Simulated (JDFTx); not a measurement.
# NbRu (P4/mmm) in JDFTx: reference runs

Aim: a first look at NbRu with PBE, on the cell as given and on a disturbed one.

Everything below comes from runs of JDFTx 1.7.0 (patched build). Logs are shortened: lines on timing, memory, paths and dates and some standing lists are left out, and cuts for length are marked. The log counts tension as positive stress, the text compression.

## (1) The crystal as given

The structure is tetragonal, space group P4/mmm (No. 123). The conventional cell has a = 3.000 Å, b = 3.000 Å, c = 3.380 Å, α = 90.00°, β = 90.00°, γ = 90.00°. Ru (site symmetry 4/mmm) is surrounded by 8 Nb at 2.71 Å and 4 Ru at 3.00 Å. Around Nb (site symmetry 4/mmm) lie 8 Ru at 2.71 Å and 4 Nb at 3.00 Å.

## (2) Single point, PBE

File NbRu.in:

```
lattice \
    5.6691783739     0.0000000000     0.0000000000 \
    0.0000000000     5.6691783739     0.0000000000 \
    0.0000000000     0.0000000000     6.3872743012
coords-type Lattice
ion Ru     0.5000000000     0.5000000000     0.5000000000 1
ion Nb     0.0000000000     0.0000000000     0.0000000000 1

ion-species pseudo/Ru.upf
ion-species pseudo/Nb.upf
elec-cutoff 42 336
elec-ex-corr gga-PBE
kpoint-folding 9 9 8
elec-smearing Fermi 0.0018374661
elec-n-bands 21
electronic-SCF nIterations 100 energyDiffThreshold 1e-09
electronic-minimize nIterations 30 energyDiffThreshold 1e-7
converge-empty-states yes
forces-output-coords Cartesian

dump-name run.$VAR
dump End Ecomponents EigStats BandEigs Kpoints Forces Stress ElecDensity Dtot KEdensity
```

Potentials or basis: PseudoDojo-SR-PBE-0.5-standard.

Command:

```
jdftx -c 1 -i NbRu.in -o NbRu.out
```

Standard output:

```text
*************** JDFTx 1.7.0 (patched build) ***************

Input parsed successfully to the following command list (including defaults):
[... the input with its defaults ...]

---------- Setting up symmetries ----------

Found 16 point-group symmetries of the bravais lattice
Found 16 space-group symmetries with basis
Applied RMS atom displacement 0 bohrs to make symmetries exact.

---------- Initializing the Grid ----------
R =
[      5.66918            0            0  ]
[            0      5.66918            0  ]
[            0            0      6.38727  ]
unit cell volume = 205.284
G =
[    1.10831          0          0  ]
[          0    1.10831          0  ]
[          0          0   0.983704  ]
Minimum fftbox size, Smin = [  48  48  56  ]
Chosen fftbox size, S = [  48  48  56  ]

---------- Initializing tighter grid for wavefunction operations ----------
R =
[      5.66918            0            0  ]
[            0      5.66918            0  ]
[            0            0      6.38727  ]
unit cell volume = 205.284
G =
[    1.10831          0          0  ]
[          0    1.10831          0  ]
[          0          0   0.983704  ]
Minimum fftbox size, Smin = [  36  36  40  ]
Chosen fftbox size, S = [  36  36  40  ]

---------- Exchange Correlation functional ----------
Initalized PBE GGA exchange.
Initalized PBE GGA correlation.

---------- Setting up pseudopotentials ----------
Width of ionic core gaussian charges (only for fluid interactions / plotting) set to 0

Reading pseudopotential file 'pseudo/Ru.upf':
  'Ru' pseudopotential, 'PBE' functional
  Generated using ONCVPSP code by D. R. Hamann
  16 valence electrons, 4 orbitals, 6 projectors, 1001 radial grid points, with lMax = 2
    4S    l: 0   occupation:  2.0   eigenvalue: -2.806593
    4P    l: 1   occupation:  6.0   eigenvalue: -1.705763
    4D    l: 2   occupation:  7.0   eigenvalue: -0.191184
    5S    l: 0   occupation:  1.0   eigenvalue: -0.155807
  Core radius for overlap checks: 1.34 bohrs.

Reading pseudopotential file 'pseudo/Nb.upf':
  'Nb' pseudopotential, 'PBE' functional
  Generated using ONCVPSP code by D. R. Hamann
  13 valence electrons, 4 orbitals, 6 projectors, 1001 radial grid points, with lMax = 2
    4S    l: 0   occupation:  2.0   eigenvalue: -2.145937
    4P    l: 1   occupation:  6.0   eigenvalue: -1.268628
    4D    l: 2   occupation:  4.0   eigenvalue: -0.111731
    5S    l: 0   occupation:  1.0   eigenvalue: -0.146340
  Core radius for overlap checks: 1.37 bohrs.

Initialized 2 species with 2 total atoms.

Folded 1 k-points by 9x9x8 to 648 k-points.

---------- Setting up k-points, bands, fillings ----------
Reduced to 75 k-points under symmetry.
Computing the number of bands and number of electrons
Calculating initial fillings.
nElectrons:  29.000000   nBands: 21   nStates: 75

----- Setting up reduced wavefunction bases (one per k-point) -----
average nbasis = 2669.304 , ideal nbasis = 2668.847

---------- Setting up ewald sum ----------
Optimum gaussian width for ewald sums = 2.096639 bohr.
Real space sum over 1331 unit cells with max indices [  5  5  5  ]
Reciprocal space sum over 2197 terms with max indices [  6  6  6  ]

---------- Allocating electronic variables ----------
Initializing wave functions:  linear combination of atomic orbitals
Note: number of bands (21) exceeds available atomic orbitals (20)
Ru pseudo-atom occupations:   s ( 2 0 )  p ( 6 )  d ( 8 )
Nb pseudo-atom occupations:   s ( 2 2 )  p ( 6 )  d ( 3 )
	FillingsUpdate:  mu: +1.085010757  nElectrons: 29.000000
LCAOMinimize: Iter:   0  F: -147.8187547973298592  |grad|_K:  3.364e-02  alpha:  1.000e+00
	FillingsUpdate:  mu: +1.124500985  nElectrons: 29.000000
LCAOMinimize: Iter:   1  F: -149.8025983815374502  |grad|_K:  1.031e-02  alpha:  5.050e-01  linmin:  1.392e-01  cgtest: -3.229e+00
LCAOMinimize: 	Bad step direction: g.d > 0.
[... 33 lines of inner loops ...]
LCAOMinimize: 	Predicted alpha/alphaT>3.000000, increasing alphaT to 5.259551e-01.
	FillingsUpdate:  mu: +0.833857647  nElectrons: 29.000000
LCAOMinimize: Iter:  13  F: -152.6358142366450465  |grad|_K:  3.013e-07  alpha:  7.611e-01  linmin:  1.188e-03  cgtest: -2.767e-02
LCAOMinimize: Converged (|Delta F|<1.000000e-06 for 2 iters).

-------- Electronic minimization -----------
Will mix electronic density at each iteration.
	FillingsUpdate:  mu: +0.833857647  nElectrons: 29.000000
	FillingsUpdate:  mu: +0.823146263  nElectrons: 29.000000
SCF: Cycle:  0   F: -152.699560763071474   dF: -6.375e-02   |Residual|: 1.253e-01   |deigs|: 9.282e-02
	FillingsUpdate:  mu: +0.808339583  nElectrons: 29.000000
SCF: Cycle:  1   F: -152.682083378347301   dF: +1.748e-02   |Residual|: 1.001e-01   |deigs|: 2.477e-02
	FillingsUpdate:  mu: +0.809758377  nElectrons: 29.000000
SCF: Cycle:  2   F: -152.710951341627094   dF: -2.887e-02   |Residual|: 5.716e-02   |deigs|: 1.501e-02
	FillingsUpdate:  mu: +0.805039533  nElectrons: 29.000000
SCF: Cycle:  3   F: -152.718494592082266   dF: -7.543e-03   |Residual|: 9.365e-03   |deigs|: 7.514e-03
	FillingsUpdate:  mu: +0.805575557  nElectrons: 29.000000
SCF: Cycle:  4   F: -152.718502997002474   dF: -8.405e-06   |Residual|: 3.028e-03   |deigs|: 1.029e-03
	FillingsUpdate:  mu: +0.805310912  nElectrons: 29.000000
SCF: Cycle:  5   F: -152.718520532215706   dF: -1.754e-05   |Residual|: 7.168e-04   |deigs|: 4.023e-04
	FillingsUpdate:  mu: +0.805224037  nElectrons: 29.000000
SCF: Cycle:  6   F: -152.718521099946059   dF: -5.677e-07   |Residual|: 2.943e-04   |deigs|: 1.409e-04
	FillingsUpdate:  mu: +0.805257187  nElectrons: 29.000000
SCF: Cycle:  7   F: -152.718521186446395   dF: -8.650e-08   |Residual|: 4.722e-05   |deigs|: 4.790e-05
	FillingsUpdate:  mu: +0.805257852  nElectrons: 29.000000
SCF: Cycle:  8   F: -152.718521190542646   dF: -4.096e-09   |Residual|: 1.926e-05   |deigs|: 4.478e-06
	FillingsUpdate:  mu: +0.805257979  nElectrons: 29.000000
SCF: Cycle:  9   F: -152.718521191306451   dF: -7.638e-10   |Residual|: 7.596e-06   |deigs|: 3.030e-06
	FillingsUpdate:  mu: +0.805257353  nElectrons: 29.000000
SCF: Cycle: 10   F: -152.718521191587854   dF: -2.814e-10   |Residual|: 1.205e-06   |deigs|: 3.160e-06
SCF: Converged (|Delta E|<1.000000e-09 for 2 iters).

Setting wave functions to eigenvectors of Hamiltonian
Converging empty states (this may take a while): |deigs|: 4.685e-05

# Stress tensor in Cartesian coordinates [Eh/a0^3]:
[ -0.000477095            0            0  ]
[            0 -0.000477095            0  ]
[            0            0 -0.000407737  ]

# Ionic positions in lattice coordinates:
ion Ru   0.500000000000000   0.500000000000000   0.500000000000000 1
ion Nb   0.000000000000000   0.000000000000000   0.000000000000000 1

# Forces in Cartesian coordinates:
force Ru   0.000000000000000   0.000000000000000   0.000000000000000 1
force Nb   0.000000000000000  -0.000000000000000   0.000000000000000 1

# Energy components:
   Eewald =     -130.4564599269207292
       EH =       22.7612240083123893
     Eloc =      -91.9547970747033645
      Enl =       15.5761313217743265
      Exc =      -30.1867987327257268
 Exc_core =       10.6601205818361429
       KE =       50.8829880028286681
-------------------------------------
     Etot =     -152.7175918195982831
       TS =        0.0009293719895850
-------------------------------------
        F =     -152.7185211915878540

IonicMinimize: Iter:   0  F: -152.718521191587854  |grad|_K:  0.000e+00
IonicMinimize: Converged (|grad|_K<1.000000e-04).

#--- Lowdin population analysis ---
# oxidation-state Ru +0.030
# oxidation-state Nb +0.119

Dumping 'run.eigStats' ...
	eMin: -1.873030 at state 0 ( [ +0.000000 +0.000000 +0.000000 ] spin 0 )
	HOMO: +0.805207 at state 22 ( [ +0.000000 +0.444444 +0.250000 ] spin 0 )
	mu  : +0.805257
	LUMO: +0.805513 at state 70 ( [ +0.444444 +0.444444 +0.000000 ] spin 0 )
	eMax: +1.388175 at state 3 ( [ +0.000000 +0.000000 +0.375000 ] spin 0 )
	HOMO-LUMO gap: +0.000306
	Optical gap  : +0.002208 at state 42 ( [ +0.111111 +0.444444 +0.250000 ] spin 0 )
Done!
```

It took 3.3 min on 1 thread of Arm Neoverse V1, shared host; peak memory 0.22 GiB.

What came out:

```yaml
Free_energy: -4155.6827 eV
Pressure: 13.4 GPa
Band_gap_on_the_k_mesh: none (metal or under the smearing width)
```

Levels at points of the mesh, in eV from the Fermi level:
```tsv
k point	band 11	band 12	band 13	band 14	band 15	band 16	band 17	band 18
(0.00, 0.00, 0.00)	-5.67	-2.38	-2.38	-1.36	0.24	1.71	3.82	4.02
(0.00, 0.00, 0.50)	-3.95	-2.66	-1.66	-1.66	-0.66	0.19	0.62	0.62
```

## (3) Single point, PBE (atoms moved at random, drawn with an rms of 0.05 Å)

Changes to NbRu.in since step 2:

```diff
@@ -5,4 +5,4 @@
 coords-type Lattice
-ion Ru     0.5000000000     0.5000000000     0.5000000000 1
-ion Nb     0.0000000000     0.0000000000     0.0000000000 1
+ion Ru     0.4976110000     0.5116280000     0.5102590000 1
+ion Nb    -0.0117890000    -0.0031510000    -0.0094310000 1
 
@@ -21,2 +21,2 @@
 dump-name run.$VAR
-dump End Ecomponents EigStats BandEigs Kpoints Forces Stress ElecDensity Dtot KEdensity
+dump End Ecomponents EigStats BandEigs Kpoints Forces Stress
```

Potentials or basis: PseudoDojo-SR-PBE-0.5-standard.

Command:

```
jdftx -c 1 -i NbRu.in -o NbRu.out
```

Standard output:

```text
*************** JDFTx 1.7.0 (patched build) ***************

Input parsed successfully to the following command list (including defaults):
[... the input with its defaults ...]

---------- Setting up symmetries ----------

Found 16 point-group symmetries of the bravais lattice
Found 1 space-group symmetries with basis
Applied RMS atom displacement 0 bohrs to make symmetries exact.

---------- Initializing the Grid ----------
R =
[      5.66918            0            0  ]
[            0      5.66918            0  ]
[            0            0      6.38727  ]
unit cell volume = 205.284
G =
[    1.10831          0          0  ]
[          0    1.10831          0  ]
[          0          0   0.983704  ]
Minimum fftbox size, Smin = [  48  48  56  ]
Chosen fftbox size, S = [  48  48  56  ]

---------- Initializing tighter grid for wavefunction operations ----------
R =
[      5.66918            0            0  ]
[            0      5.66918            0  ]
[            0            0      6.38727  ]
unit cell volume = 205.284
G =
[    1.10831          0          0  ]
[          0    1.10831          0  ]
[          0          0   0.983704  ]
Minimum fftbox size, Smin = [  36  36  40  ]
Chosen fftbox size, S = [  36  36  40  ]

---------- Exchange Correlation functional ----------
Initalized PBE GGA exchange.
Initalized PBE GGA correlation.

[... 70 lines left out ...]
SCF: Cycle:  4   F: -152.717825403311934   dF: -1.113e-05   |Residual|: 3.046e-03   |deigs|: 1.015e-03
	FillingsUpdate:  mu: +0.805389746  nElectrons: 29.000000
SCF: Cycle:  5   F: -152.717844466555277   dF: -1.906e-05   |Residual|: 7.072e-04   |deigs|: 3.898e-04
	FillingsUpdate:  mu: +0.805303793  nElectrons: 29.000000
SCF: Cycle:  6   F: -152.717845070567193   dF: -6.040e-07   |Residual|: 2.939e-04   |deigs|: 1.390e-04
	FillingsUpdate:  mu: +0.805334644  nElectrons: 29.000000
SCF: Cycle:  7   F: -152.717845160420040   dF: -8.985e-08   |Residual|: 5.718e-05   |deigs|: 4.438e-05
	FillingsUpdate:  mu: +0.805336942  nElectrons: 29.000000
SCF: Cycle:  8   F: -152.717845165779522   dF: -5.359e-09   |Residual|: 1.859e-05   |deigs|: 5.337e-06
	FillingsUpdate:  mu: +0.805337329  nElectrons: 29.000000
SCF: Cycle:  9   F: -152.717845166470568   dF: -6.910e-10   |Residual|: 7.486e-06   |deigs|: 1.626e-06
	FillingsUpdate:  mu: +0.805336777  nElectrons: 29.000000
SCF: Cycle: 10   F: -152.717845166766551   dF: -2.960e-10   |Residual|: 1.755e-06   |deigs|: 3.717e-06
SCF: Converged (|Delta E|<1.000000e-09 for 2 iters).

Setting wave functions to eigenvectors of Hamiltonian
Converging empty states (this may take a while): |deigs|: 3.260e-05

# Stress tensor in Cartesian coordinates [Eh/a0^3]:
[ -0.000502468  -1.6546e-06 -1.32535e-06  ]
[  -1.6546e-06 -0.000494761 -2.23002e-06  ]
[ -1.32535e-06 -2.23002e-06 -0.000424641  ]

# Ionic positions in lattice coordinates:
ion Ru   0.497611000000000   0.511628000000000   0.510259000000000 1
ion Nb  -0.011789000000000  -0.003151000000000  -0.009431000000000 1

# Forces in Cartesian coordinates:
force Ru  -0.002960649125425  -0.004588083068211  -0.006044898018886 1
force Nb   0.002959784494476   0.004589165044815   0.006045586360909 1

# Energy components:
   Eewald =     -130.3938045022288179
       EH =       22.8227664271303361
     Eloc =      -92.0861413061947616
      Enl =       15.5759461659963652
      Exc =      -30.1893917005812575
 Exc_core =       10.6601207967530538
       KE =       50.8935286583965194
-------------------------------------
     Etot =     -152.7169754607285768
       TS =        0.0008697060379612
-------------------------------------
        F =     -152.7178451667665513

IonicMinimize: Iter:   0  F: -152.717845166766551  |grad|_K:  4.703e-03
IonicMinimize: None of the convergence criteria satisfied after 0 iterations.

#--- Lowdin population analysis ---
# oxidation-state Ru +0.031
# oxidation-state Nb +0.117

Dumping 'run.eigStats' ...
	eMin: -1.873069 at state 0 ( [ +0.000000 +0.000000 +0.000000 ] spin 0 )
	HOMO: +0.805335 at state 262 ( [ +0.444444 +0.111111 +0.125000 ] spin 0 )
	mu  : +0.805337
	LUMO: +0.805371 at state 57 ( [ +0.111111 +0.222222 +0.500000 ] spin 0 )
	eMax: +1.375074 at state 3 ( [ +0.000000 +0.000000 +0.375000 ] spin 0 )
	HOMO-LUMO gap: +0.000036
	Optical gap  : +0.002081 at state 75 ( [ +0.111111 +0.444444 -0.250000 ] spin 0 )
Done!
```

Run time: 15 min. Hardware: 1 thread of Arm Neoverse V1, shared host; peak memory 0.8 GiB.

What came out:

```
Free energy            : -4155.6643 eV
Pressure               : 13.9 GPa
Largest force          : 0.419 eV/Å
Band gap on the k mesh : none (metal or under the smearing width)
```

Forces on the atoms (eV/Å):
```
Ru  -0.152 -0.236 -0.311
Nb   0.152  0.236  0.311
```
